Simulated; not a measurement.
## What a change of settings does: Pt2W

First run: DFT, PBE, PAW with the program's default frozen-core files, scalar-relativistic.

Command: `dft run input.yaml --threads 1 --pin off --max-ram 3072MiB --backend cpu --events-out ev --progress --plain --runs-dir out` It took 24 s on 1 thread of AMD EPYC 7R13 Processor (Zen 3) (shared host), peak memory 0.67 GiB.

```yaml
crystal:
  lattice:
    - [-1.38636625, 1.98220299, 4.153262805]
    - [1.38636625, -1.98220299, 4.153262805]
    - [1.38636625, 1.98220299, -4.153262805]
  atoms:
    - { symbol: Pt, position: [0.6632247, 0.6632247, 0.0] }
    - { symbol: Pt, position: [0.3367753, 0.3367753, 0.0] }
    - { symbol: W, position: [0.0, 0.0, 0.0] }
kpoints:
  mp_grid: { grid: [13, 13, 13] }
scf:
  occupations: { method: fermi_dirac, width: 0.05 }
hamiltonian:
  xc: pbe
  pseudopotentials: { kind: paw }
output:
  forces: true
  stress: true
  eigenvalues: true
  efg: { contact_densities: true }
  populations: true
  write_density: true
  write_potential: true
  elf: true
  volumetric_format: npy
```

The cell is Materials Project entry mp-1018129, used as a structure alone.

This run: the undistorted cell.

It converges in 6 SCF iterations at a pressure of 4.99 GPa, largest force 0.015 eV/Å, cutoff 420 eV.

The input is then changed:

```diff
   atoms:
-    - { symbol: Pt, position: [0.6632247, 0.6632247, 0.0] }
-    - { symbol: Pt, position: [0.3367753, 0.3367753, 0.0] }
-    - { symbol: W, position: [0.0, 0.0, 0.0] }
+    - { symbol: Pt, position: [0.643637736, 0.643637736, 0.0], spin: 0.2, spin_axis: [0, 0, 1] }
+    - { symbol: Pt, position: [0.356362264, 0.356362264, 0.0], spin: 0.2, spin_axis: [0, 0, 1] }
+    - { symbol: W, position: [0.0, 0.0, 0.0], spin: 0.2, spin_axis: [0, 0, 1] }
 kpoints:
-  mp_grid: { grid: [13, 13, 13] }
+  mp_grid: { grid: [9, 9, 9] }
 scf:
   xc: pbe
-  pseudopotentials: { kind: paw }
+  pseudopotentials: { kind: paw_fr }
 output:
   volumetric_format: npy
+magnetization:
+  noncollinear: true
+  spin_orbit: true
```

Task: What does the second run give?

Result: It converges in 13 SCF iterations at a pressure of 17.90 GPa, largest force 6.435 eV/Å, cutoff 420 eV. More than one line changes, and not each need have an effect. Some of the changed settings are coarser than converged work would use.
